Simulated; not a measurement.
Vibrational response of CsH at 13 GPa

The calculation used an electronic-structure code, DFT PBE, scalar-relativistic, plane waves, PAW. Cutoff 420 eV, 6×6×6 k-points (Γ-centred), fixed occupations. No spin polarisation. Phonons by linear response, acoustic sum rule imposed.

The cell, relaxed at 13 GPa:
```yaml
crystal:
  lattice:
    - [3.35066, 0.00000, 0.00000]
    - [0.00000, 3.35066, 0.00000]
    - [0.00000, 0.00000, 3.35066]
  atoms:
    - { symbol: Cs, position: [0.00000, 0.00000, 0.00000] }
    - { symbol: H, position: [0.50000, 0.50000, 0.50000] }
```

Spin–orbit coupling is left out, which matters for heavy elements. Other phases may be more stable at this pressure. The run warned that the force constants aren't converged on this k mesh, so the frequencies and all that is formed from them are rough.

Optical modes at Γ (transverse, no macroscopic field); i marks an imaginary frequency:
```tsv
frequency (cm⁻¹)	degeneracy	IR intensity of the level ((D/Å)²/amu)
655	3	98.51
```

All 3 optical modes at Γ are real: no displacement of atoms at fixed cell lowers the energy to second order. Strains and modes at other wave vectors aren't tested by this run.

- Electronic dielectric constant ε∞ (principal values): 4.77
- Static dielectric constant ε0 (principal values): 9.1
- Refractive index √ε∞, mean: 2.18
- Kohn–Sham gap on the mesh: 1.96 eV

Born effective charges (e):
```tsv
atom	Z*xx	Z*yy	Z*zz	mean
Cs (atom 1)	1.19	1.19	1.19	1.19
H (atom 2)	-1.19	-1.19	-1.19	-1.19
```

This CsCl-type form isn't the usual stable structure of the compound at low pressure.

Time and hardware: the PBE phonon run behind this needed 11 s (wall time) on one thread (processor not recorded). The program was a development build.
